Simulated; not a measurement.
A plane-wave DFT run (scalar-relativistic PAW potentials unless the input names others): input and command.

```yaml
crystal:
  lattice:
    - [1.9265951914, -5.9538075911, 0.0]
    - [1.9265951914, 5.9538075911, 0.0]
    - [0.0, 0.0, 3.9236850799]
  atoms:
    - { symbol: Ti, position: [0.6564892695, 0.3435107305, 0.0] }
    - { symbol: Ti, position: [0.3435107305, 0.6564892695, 0.0] }
    - { symbol: Al, position: [0.0, 0.0, 0.0] }
    - { symbol: Al, position: [0.8278209122, 0.1721790878, 0.5] }
    - { symbol: Al, position: [0.1721790878, 0.8278209122, 0.5] }
    - { symbol: Al, position: [0.5, 0.5, 0.5] }
kpoints:
  mp_grid: { grid: [10, 10, 10] }
hamiltonian:
  xc: pbe
scf:
  occupations: { method: gaussian, width: 0.1 }
output:
  forces: true
  eigenvalues: true
  stress: true
accuracy: high
```

```bash
dft run input.yaml --threads 1 --pin off --max-ram 2560MiB --backend cpu --events-out ev --progress --plain --runs-dir out
```

Abridged log:
```
Basis set: ecut = 420 eV, 1765 PW (Γ), exchange–correlation on 96×96×64 points (8 copies of the dense FFT grid, shifted against one another)
Bands: 24, of which v1, the nominal top of the filled ones, is band 18 counted from 1 (17 counted from 0)
Symmetry: 8 space group operations
k-points: 186 of 1000
SCF iter   1: F=—  HF=-7151.786773 eV  |F-HF|=—  |Δ(HF+E_count)|=         —  Δρ=2.83e-3  dr2=9.72e-3  ethr=1.77e-3  ⟨swp⟩=6.1  Hψ=22549  notcnv=0
SCF iter   2: F=—  HF=-7151.785566 eV  |F-HF|=—  |Δ(HF+E_count)|=   1.21e-3  Δρ=1.42e-3  dr2=2.23e-3  ethr=2.70e-5  ⟨swp⟩=1.0  Hψ=5957  notcnv=0
SCF iter   3: F=—  HF=-7151.785299 eV  |F-HF|=—  |Δ(HF+E_count)|=   2.66e-4  Δρ=3.31e-4  dr2=1.89e-4  ethr=6.21e-6  ⟨swp⟩=2.5  Hψ=6036  notcnv=0
SCF iter   4: F=—  HF=-7151.785266 eV  |F-HF|=—  |Δ(HF+E_count)|=   3.38e-5  Δρ=7.77e-5  dr2=7.55e-6  ethr=5.25e-7  ⟨swp⟩=2.0  Hψ=5543  notcnv=0
SCF iter   5: F=—  HF=-7151.785237 eV  |F-HF|=—  |Δ(HF+E_count)|=   2.85e-5  Δρ=1.93e-5  dr2=2.65e-7  ethr=2.10e-8  ⟨swp⟩=2.0  Hψ=6042  notcnv=0
SCF iter   6: F=-7151.785237 eV  HF=-7151.785237 eV  |F-HF|=5.96e-9  |Δ(HF+E_count)|=   1.94e-8  Δρ=3.67e-6  dr2=1.30e-8  ethr=2.78e-10  ⟨swp⟩=7.3  Hψ=17461  notcnv=0
SCF iter   7: F=—  HF=-7151.785237 eV  |F-HF|=—  |Δ(HF+E_count)|=   1.04e-9  Δρ=7.82e-7  dr2=4.57e-10  ethr=3.62e-11  ⟨swp⟩=2.8  Hψ=7242  notcnv=0
SCF iter   8: F=-7151.785237 eV  HF=-7151.785237 eV  |F-HF|=1.36e-11  |Δ(HF+E_count)|=  8.19e-11  Δρ=1.81e-7  dr2=2.68e-11  ethr=1.00e-12  ⟨swp⟩=4.0  Hψ=14454  notcnv=0
SCF 1 converged in 8 iterations: F = -7151.785237 eV  dr2 = 2.68e-11
SCF converged after 8 iterations
Free energy (F): -7151.785237 eV
Harris-Foulkes:  -7151.785237 eV  (|F-HF|=1.36e-11)
Internal energy: -7151.772245 eV  (E = F + TS)
E sigma→0 (E₀):  -7151.778741 eV
Entropy (-TS):   -0.012992 eV (-2.165 meV/atom)
Fermi energy:    11.024859 eV
--- Forces (eV/Å), atoms counted from 1 ---
  atom   1  Ti     0.00000000    -0.00110725     0.00000000
  atom   2  Ti     0.00000000     0.00110725     0.00000000
  atom   3  Al     0.00000000     0.00000000     0.00000000
  atom   4  Al     0.00000000     0.00106166     0.00000000
  atom   5  Al     0.00000000    -0.00106166     0.00000000
  atom   6  Al     0.00000000     0.00000000     0.00000000
--- Stress (GPa, compression-positive) ---
        7.621654       0.000000       0.000000
        0.000000       7.615943       0.000000
        0.000000       0.000000       7.621137
  P = ⅓ Tr σ = 7.6196 GPa (76.196 kbar)
```

Apart from outputs, empty bands and the relaxation, which only the reference makes, the input differs from a reference run on usual settings in accuracy: not typed → "high"; basis.ecutwfc: 420 → not typed. The reference, at the same geometry, ended its own course with pressure 7.62 GPa, largest force 0.001 eV/Å, no gap on the mesh. This run converged in 8 SCF iterations with an energy at zero smearing within 0.01 meV/atom of the reference's, pressure 7.62 GPa, largest force 0.001 eV/Å, no gap on the mesh.

Time: 25 s on 1 thread of Intel(R) Xeon(R) Platinum 8259CL CPU @ 2.50GHz (Skylake/Cascade Lake), with other jobs on the host, peak memory 0.67 GiB.